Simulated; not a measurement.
LuN, 2 atoms in the cell. Symmetry: Fm-3m, No. 225, cubic system. Conventional cell: a = 4.766 Å, b = 4.766 Å, c = 4.766 Å, α = 90.00°, β = 90.00°, γ = 90.00°. Lu (site symmetry m-3m) has 6 N at 2.38 Å as nearest neighbours. N (site symmetry m-3m) has 6 Lu at 2.38 Å as nearest neighbours. 

```yaml
Program: an electronic-structure code
Task: relaxation of cell and atoms
Functional: BLYP
Potentials_or_basis: all-electron LAPW, scalar-relativistic
Basis_error_allowed: 0.001 eV/atom
k_mesh: 10 × 10 × 10
Occupations: fermi-dirac, width 0.05 eV
Spin: no spin polarisation
```

Potentials or basis: all-electron LAPW, scalar-relativistic.

The run is started by

```console
$ dft run input.yaml --threads 1 --pin off --max-ram 3072MiB --backend cpu --events-out ev --progress --plain --runs-dir out
```

Hardware: 1 thread of Arm Neoverse V1, with other jobs on the host.

Task: Estimate the wall time of this run.

Result: Run time: 44 s on 1 thread of Arm Neoverse V1 (shared host), peak memory 0.35 GiB. Counts: scf iterations 26, plane waves 339, k points 47, bands 29, ion steps 5.
